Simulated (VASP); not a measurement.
Runs of VASP 6.6.1 on SiO2. Symmetry: P3_221, No. 154, trigonal system. Conventional cell: a = 4.917 Å, b = 4.917 Å, c = 5.432 Å, α = 90.00°, β = 90.00°, γ = 120.00°. Si (site symmetry 2) is surrounded by 4 O at 1.61 to 1.62 Å. O (site symmetry 1) has 2 Si at 1.61 to 1.62 Å as nearest neighbours. The cell comes from a database or a generator and needn't be the stable form of this composition.

```csv
task,level,potentials or basis,k mesh,smearing,ladder,gap on the mesh (eV),pressure (GPa),largest force (eV/Å)
band structure,r2SCAN,"VASP PAW PBE potentials, release 64 (Si, O)",6 × 6 × 6,gaussian 0.02 eV,gaps,6.60,0.3,0.02
optical spectrum,LDA,"VASP PAW LDA potentials, release 64 (Si, O)",5 × 5 × 4,gaussian 0.02 eV,-,5.72,(b),0.03
optical spectrum,r2SCAN,"VASP PAW PBE potentials, release 64 (Si, O)",6 × 6 × 5,gaussian 0.1 eV,-,6.60,0.3,0.02
dielectric tensor,LDA,"VASP PAW LDA potentials, release 64 (Si, O)",5 × 5 × 4,gaussian 0.02 eV,-,5.72,-,-
single point,PBEsol,"VASP PAW PBE potentials, release 64 (Si, O)",6 × 6 × 5,gaussian 0.05 eV,-,5.83,(a),0.20
```

Alike in all rows: no spin polarisation; cell as given; cutoff (eV) 520.

Task: Estimate the missing entries.

Result: (a) 3.3; (b) -1.3.

Caveats: an odd mesh through Γ misses points on the zone boundary, where band edges often lie (some runs); the PAW data sets were made with another functional, which shifts forces and pressure a little (some runs).

Not every run made on this cell is shown here.

Run times: 5 timed runs behind this (inputs of 9 atoms) took 55 s to 11 min of wall time each (median 7 min), on 1 to 2 MPI ranks of various Intel Xeon processors. Of these: PBEsol single point, 55 s on one MPI rank; r2SCAN band structure, 7 min on 2 MPI ranks. Launch command of the longest: `mpirun -np 1 vasp_std > vasp.out`. This isn't a like-for-like benchmark. The hosts were shared, so the times are rough.
